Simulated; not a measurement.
Structure: Ba3Nb2ZnO9 (P-3m1) from a database structure, at its r2SCAN minimum. The symmetry is P-3m1 (No. 164, trigonal); a = 5.788 Å, c = 7.110 Å in the conventional setting, 13.75 Å³ an atom. Around Ba lie 12 O at 2.90–2.91 Å; around Ba lie 12 O at 2.88–2.89 Å; around Nb lie 6 O at 1.92–2.09 Å; around Zn lie 6 O at 2.13 Å; around O lie 1 Nb at 1.92 Å and 1 Zn at 2.13 Å and 4 Ba at 2.88–2.91 Å; around O lie 2 Nb at 2.09 Å and 4 Ba at 2.89–2.91 Å.

```yaml
crystal:
  lattice:
    - [5.78837, 0.00000, 0.00000]
    - [-2.89419, 5.01288, 0.00000]
    - [0.00000, 0.00000, 7.11035]
  atoms:
    - { symbol: Ba, position: [0.66667, 0.33333, 0.33511] }
    - { symbol: Ba, position: [0.33333, 0.66667, 0.66489] }
    - { symbol: Ba, position: [0.00000, 0.00000, 0.00000] }
    - { symbol: Nb, position: [0.33333, 0.66667, 0.17736] }
    - { symbol: Nb, position: [0.66667, 0.33333, 0.82264] }
    - { symbol: Zn, position: [0.00000, 0.00000, 0.50000] }
    - { symbol: O, position: [0.82777, 0.17223, 0.67577] }
    - { symbol: O, position: [0.82777, 0.65555, 0.67577] }
    - { symbol: O, position: [0.34445, 0.17223, 0.67577] }
    - { symbol: O, position: [0.65555, 0.82777, 0.32423] }
    - { symbol: O, position: [0.17223, 0.34445, 0.32423] }
    - { symbol: O, position: [0.17223, 0.82777, 0.32423] }
    - { symbol: O, position: [0.50000, 0.00000, 0.00000] }
    - { symbol: O, position: [0.00000, 0.50000, 0.00000] }
    - { symbol: O, position: [0.50000, 0.50000, 0.00000] }
```

4 runs of a plane-wave code on this cell differ in the functional (and in the settings that go with it). Levels are in eV from each run's valence top; v1 is the last filled band, c1 the first empty one.

Run A, mean stress -1.8 GPa (compression positive):

| point | v5 | v3 | v1 | c1 | c2 | c3 |
| --- | --- | --- | --- | --- | --- | --- |
| Γ | -0.44 | -0.28 | -0.23 | 4.35 | 4.53 | 4.53 |
| M | -0.74 | -0.53 | -0.06 | 4.85 | 5.46 | 5.46 |
| K | -0.93 | -0.35 | -0.32 | 5.46 | 5.53 | 5.53 |
| A | -0.17 | -0.02 | 0.00 | 4.63 | 4.76 | 4.76 |

Run B, mean stress -1.8 GPa (compression positive):

| point | v5 | v3 | v1 | c1 | c2 | c3 |
| --- | --- | --- | --- | --- | --- | --- |
| Γ | -0.44 | -0.28 | -0.23 | 5.11 | 5.29 | 5.29 |
| M | -0.74 | -0.53 | -0.07 | 5.61 | 6.23 | 6.23 |
| K | -0.93 | -0.35 | -0.32 | 6.24 | 6.30 | 6.30 |
| A | -0.16 | -0.02 | 0.00 | 5.39 | 5.52 | 5.52 |

Run C, mean stress 0.0 GPa (compression positive):

| point | v5 | v3 | v1 | c1 | c2 | c3 |
| --- | --- | --- | --- | --- | --- | --- |
| Γ | -0.43 | -0.29 | -0.23 | 3.36 | 3.53 | 3.53 |
| M | -0.72 | -0.42 | -0.07 | 3.81 | 4.36 | 4.37 |
| K | -0.81 | -0.34 | -0.32 | 4.36 | 4.42 | 4.42 |
| A | -0.11 | -0.04 | 0.00 | 3.61 | 3.73 | 3.73 |

Run D, mean stress +3.3 GPa (compression positive):

| point | v5 | v3 | v1 | c1 | c2 | c3 |
| --- | --- | --- | --- | --- | --- | --- |
| Γ | -0.43 | -0.28 | -0.22 | 2.96 | 3.13 | 3.13 |
| M | -0.72 | -0.42 | -0.07 | 3.42 | 3.97 | 3.97 |
| K | -0.81 | -0.34 | -0.32 | 3.97 | 4.03 | 4.03 |
| A | -0.11 | -0.04 | 0.00 | 3.21 | 3.33 | 3.33 |

**Question.** Match the runs to PBE, r2SCAN, HSE06, PBE0.

**Answer.** A is HSE06, B is PBE0, C is r2SCAN, D is PBE. In order of the gap: PBE 2.96, r2SCAN 3.36, HSE06 4.35, PBE0 5.11 eV. The stress vanishes for r2SCAN, which relaxed the cell.

No spin polarisation and no zero-point or thermal motion.

The runs are scalar-relativistic, without spin-orbit coupling.

The stress of a hybrid is loosely converged in these runs.

The meshes of the hybrids are coarse, so their gaps aren't converged to the digits shown.

Wall-clock times with 15 atoms in the input: r2SCAN single point, 8.2 s; PBE band structure, 9.3 s; r2SCAN relaxation, 21 s; PBE relaxation, 34 s; HSE06 single point, 3 min; PBE0 single point, 4 min. They ran on one NVIDIA H100 GPU, with 2 threads of AMD EPYC 7R13 (Zen 3). This isn't a like-for-like benchmark. The hosts were shared, and the program was a development build.
